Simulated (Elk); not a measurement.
## AlP in Elk: the effect of functional

The system is AlP.

```
P Al
1.0
     0.00000    2.72550    2.72550
     2.72550    0.00000    2.72550
     2.72550    2.72550    0.00000
P Al
1 1
Direct
  0.75000 0.75000 0.75000
  0.00000 0.00000 0.00000
```

Alike in all runs:

| Item | Value |
| --- | --- |
| Program | Elk 11.2.3 (patched build) |
| Task | band structure |
| Potentials or basis | APW+lo |
| rgkmax | 8 |
| k mesh | 8 × 8 × 8 |
| Occupations | fermi-dirac, width 0.05 eV |
| Spin | no spin polarisation |

```csv
functional,gap on the mesh (eV)
LDA,1.44
PBEsol,1.43
TB-mBJ,?
```

What does the run with functional TB-mBJ give?

gap on the mesh 2.34 eV.

Caveats: some core charge leaks from the spheres; this is a model potential without an energy functional, so only levels have meaning (some runs).

Wall time of the runs with 2 atoms in the input: PBEsol band structure, 25 s; LDA band structure, 26 s; TB-mBJ band structure, 65 s. They ran on 2 threads of Arm Neoverse V1. This isn't a like-for-like benchmark. The hosts were shared with other jobs.
